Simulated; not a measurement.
The system is PtSeS.

```
CELL_PARAMETERS angstrom
3.68248 0.00000 0.00000
-1.84124 3.18912 0.00000
0.00000 0.00000 5.42638
ATOMIC_POSITIONS crystal
Pt 0.33333 0.66667 0.00807
Se 0.00000 0.00000 0.76167
S 0.66667 0.33333 0.23026
```

The cell comes from a database or a generator and needn't be the stable form of this composition.

Base run:

```yaml
Program: an electronic-structure code
Functional: PBE0
Potentials_or_basis: built-in PAW
Cutoff: "420 eV (not typed: the program's choice for these potentials)"
k_mesh: 6 × 6 × 4
Occupations: fermi-dirac, width 0.05 eV
Spin: no spin polarisation
```

Its results: band gap on the k mesh 1.60 eV, indirect (least direct gap 2.49 eV); pressure -4.9 GPa; largest force 0.685 eV/Å.

Q: The run is repeated on the same cell with these changes: functional from PBE0 to HSE06. What comes out?

A: Band gap on the k mesh 0.96 eV, indirect (least direct gap 1.85 eV); pressure -4.8 GPa; largest force 0.684 eV/Å.

Caveats: spin-orbit coupling is left out, which moves the levels of the heavy elements; this functional lacks dispersion, which binds the layers, so the pressure and a relaxed spacing across them are unreliable; the PAW data sets come from PBE, with cores solved anew for the run's functional, which leaves a small shift of forces and pressure; the thresholds are loose for stress.

Wall times with 3 atoms in the input: PBE0 band structure, 55 s; HSE06 band structure, 65 s. They ran on one NVIDIA H100 GPU, with 2 threads of AMD EPYC 7R13 (Zen 3). Each time covers all that its run computed. The hosts were shared with other jobs. The program was a development build.
